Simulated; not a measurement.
# Zr2Ga: biaxial strain in the a-b plane

An exercise on one series of results from a longer session: the logs are not shown, and one member is left open.

Method: DFT PBEsol, scalar-relativistic, plane waves, PAW.

### The starting structure

The structure is tetragonal, space group I4/mcm (No. 140). Conventional cell: a = 6.625 Å, b = 6.625 Å, c = 5.388 Å, α = 90.00°, β = 90.00°, γ = 90.00°. Zr (site symmetry m2m) has 4 Ga at 2.85 Å and 7 Zr at 2.87 to 3.37 Å in its first shell of neighbours. Ga (site symmetry 422) has 2 Ga at 2.69 Å and 8 Zr at 2.85 Å in its first shell of neighbours.

Structure file:

```xyz
12
Lattice="6.6252 0.0000 0.0000 0.0000 6.6252 0.0000 0.0000 0.0000 5.3879" Properties=species:S:1:pos:R:3 pbc="T T T"
Zr    1.0154    4.3280    0.0000
Zr    5.6098    4.3280    2.6939
Zr    5.6098    2.2972    0.0000
Zr    1.0154    2.2972    2.6939
Zr    4.3280    1.0154    2.6939
Zr    2.2972    1.0154    0.0000
Zr    2.2972    5.6098    2.6939
Zr    4.3280    5.6098    0.0000
Ga    0.0000    0.0000    1.3470
Ga    0.0000    0.0000    4.0409
Ga    3.3126    3.3126    4.0409
Ga    3.3126    3.3126    1.3470
```

Set-up of the first run:

input.yaml reads:

```yaml
crystal:
  lattice:
    - [6.6252095297, 0.0, 0.0]
    - [0.0, 6.6252095297, 0.0]
    - [0.0, 0.0, 5.3878832596]
  atoms:
    - { symbol: Zr, position: [0.1532625634, 0.6532625634, 0.0] }
    - { symbol: Zr, position: [0.8467374366, 0.6532625634, 0.5] }
    - { symbol: Zr, position: [0.8467374366, 0.3467374366, 0.0] }
    - { symbol: Zr, position: [0.1532625634, 0.3467374366, 0.5] }
    - { symbol: Zr, position: [0.6532625634, 0.1532625634, 0.5] }
    - { symbol: Zr, position: [0.3467374366, 0.1532625634, 0.0] }
    - { symbol: Zr, position: [0.3467374366, 0.8467374366, 0.5] }
    - { symbol: Zr, position: [0.6532625634, 0.8467374366, 0.0] }
    - { symbol: Ga, position: [0.0, 0.0, 0.25] }
    - { symbol: Ga, position: [0.0, 0.0, 0.75] }
    - { symbol: Ga, position: [0.5, 0.5, 0.75] }
    - { symbol: Ga, position: [0.5, 0.5, 0.25] }
basis:
  ecutwfc: 420
kpoints:
  mp_grid: { grid: [6, 6, 8] }
hamiltonian:
  xc: pbesol
scf:
  occupations: { method: gaussian, width: 0.1 }
output:
  forces: true
  stress: true
  eigenvalues: true
  write_density: true
  write_potential: true
  elf: true
  volumetric_format: npy
```

Run with:

```sh
$ dft run input.yaml --threads 1 --pin off --max-ram 2560MiB --backend cpu --events-out ev --progress --plain --runs-dir out
```

Among the steps run: Reference cell for the strains; The cell strained by -1.5 %; Strain +1.5 %; At -3.0 %.

One of the session's tables, all rows but one given; the rest of the session is left out.

Lengths are those of the vectors of the cell that was run; stresses in GPa:

| strain (%) | ΔE (meV/atom) | a (Å) | b (Å) | c (Å) |
| --- | --- | --- | --- | --- |
| -3.0 | 20.3 | 6.426 | 6.426 | 5.551 |
| -1.5 | ? | ? | ? | ? |
| +0.0 | 0.0 | 6.625 | 6.625 | 5.388 |
| +1.5 | 3.7 | 6.725 | 6.725 | 5.294 |

Q: Estimate the row for strain (%) = -1.5 from the others.

Worked estimate for «ΔE (meV/atom)». A straight line through the neighbours (-3.0, 20.3) and (0.0, 0.0) gives 20.3 + (0.0 − 20.3) × (-1.5 + 3.0) / (0.0 + 3.0) = 10.2; a parabola fitted to 3 rows on both sides gives 5.5.

As computed: ΔE (meV/atom): 5.5; a (Å): 6.526; b (Å): 6.526; c (Å): 5.467. In «ΔE (meV/atom)» the line misses by +4.7 and the parabola by 0.0.

ΔE is over the unstrained cell. Stress in GPa, positive in compression, on the Cartesian axes of the input. 

Wall time of the runs: PBEsol single point (12 atoms), 69 s; PBEsol cell relaxation (4 runs, 6 to 12 atoms), 1.7 to 5.3 min each. They ran on one thread of Arm Neoverse V1 or Arm Neoverse V2. This isn't a like-for-like benchmark. The hosts were shared, so the times are rough. The program was a development build.
